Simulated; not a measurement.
## TlS (Pm-3m), two-dimensional strain map

Theory: DFT PBE+D3(BJ), scalar-relativistic, plane waves, PAW. Settings: plane waves to 420 eV, k-mesh 14×14×14 (Γ-centred), Gaussian smearing 0.15 eV. Spin–orbit coupling is left out, which can shift energies with elements as heavy as these. No spin polarisation. Energies are free energies at this smearing, counted from the undisturbed cell; pressure is positive in compression.

The starting cell (as given, not relaxed at this level; it stands at -1.9 GPa, and it needn't be the usual structure):

```
Tl S
1.0
     3.59564    0.00000    0.00000
     0.00000    3.59564    0.00000
     0.00000    0.00000    3.59564
Tl S
1 1
Direct
  0.50000 0.50000 0.50000
  0.00000 0.00000 0.00000
```

The cell is strained by p along both x and y and by q along z, fractional coordinates fixed. Points are written (p, q).

Energy above the undisturbed cell in meV/atom (a dash: not computed):

```
 p \ q  -0.080  0.000  0.080
-0.080       ?   91.1  100.5
 0.000    20.0    0.0      ?
 0.080    62.2  107.7      –
```

Task: Fill in the withheld energies.

Result: (-0.080, -0.080): 189.9; (0.000, 0.080): 52.2.

Timing: 8 of the runs behind this (PBE+D3(BJ) single point; inputs of 2 atoms) needed 2.4 to 8.3 s of wall time each (median 6.2 s), on one thread (processor not recorded). Launch command: `dft run input.yaml --threads 1 --pin off --max-ram 1228MiB --backend cpu --events-out ev --progress --plain --runs-dir out`. The program was a development build.
